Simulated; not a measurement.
## In as a substitutional atom in several crystals

Calculated with a plane-wave PAW code (scalar-relativistic, PAW set soft_2), not measured. Atoms are relaxed in small periodic supercells at the host's cell. Formation energies are those of the neutral defect, with atoms from and to the elements' standard states and no corrections; they are left out where an element with a U changes, an open 4f shell is known to end too high at times, atoms moved far or the cell holds a carrier in a band. Distances are those to the atoms of the nearest element, out to 1.25 times the shortest (mean and range); atoms of other elements can lie among them. They are left out where the atom moved off its site or the cell is too small to hold the shell. Moments under 0.05 μB aren't shown.

```
                   host  gap of the host (eV)  method  host atoms  formation energy (eV)  moment on the added atom (μB)              nearest element, host → defect (Å)  notes
 ZnS (group 216), on Zn                   2.0     PBE          32                      –                           0.18                                4 S: 2.36 → 2.62    a d
Ga2O3 (group 12), on Ga                   2.0     PBE          40                   0.94                              –  6 O: 2.03 (1.97 to 2.11) → 2.16 (2.10 to 2.22)      b
 GaN (group 186), on Ga                   1.9  PBEsol          36                   1.61                              –                                4 N: 1.95 → 2.10      a
 GaN (group 186), on Ga                   1.7     PBE          64                   1.52                              –                                4 N: 1.97 → 2.13      a
 GaP (group 216), on Ga                   1.6     PBE          54                   0.61                              –                                4 P: 2.38 → 2.51      a
 GaP (group 216), on Ga                   1.5  PBEsol          32                   0.59                              –                                4 P: 2.35 → 2.49      a
PbTe (group 225), on Pb                   0.8     PBE          32                   0.50                           0.09                               6 Te: 3.28 → 3.24    a c
 ZnO (group 186), on Zn                   0.7     PBE          36                      –                              –                                               ?    a d
```

Notes: a, atoms kept the symmetry of the start, so a distorted state could lie lower; b, one start alone; c, the neutral cell has a partly filled level in the gap; d, the neutral cell holds a carrier in a band of the host.

Q: Fill in the withheld row.

A: nearest element, host → defect (Å): 4 O: 2.00 → 2.10.

Among the PBE rows the formation energy rises in the order PbTe (group 225), on Pb (0.50), GaP (group 216), on Ga (0.61), Ga2O3 (group 12), on Ga (0.94), GaN (group 186), on Ga (1.52).

Caveats: small cells.

Cost: 37 of the runs behind this needed 0.8 s to 2.3 min of wall time each (median 7.5 s), on 8 threads of Arm Neoverse V1 or Arm Neoverse V2. Of these: PBEsol cell relaxation (2 runs, 2 to 4 atoms), 1.8 to 4.1 s each; PBE cell relaxation (6 runs, 2 to 10 atoms), 1.5 to 39 s each; PBEsol single point (2 runs, 32 to 36 atoms), 4 to 5.2 s each; PBE phonon run (3 runs), 6.2 to 23 s each; PBEsol relaxation (2 runs, 32 to 36 atoms), 21 to 25 s each; PBE relaxation (8 runs, 32 to 64 atoms), 22 s to 2.3 min each. Launch command: `dft run input.yaml --threads 8 --pin off --max-ram 16384MiB --backend cpu --events-out ev --progress --plain --runs-dir out`. This isn't a like-for-like benchmark. The machines were shared, so the times are rough. The program was a development build.
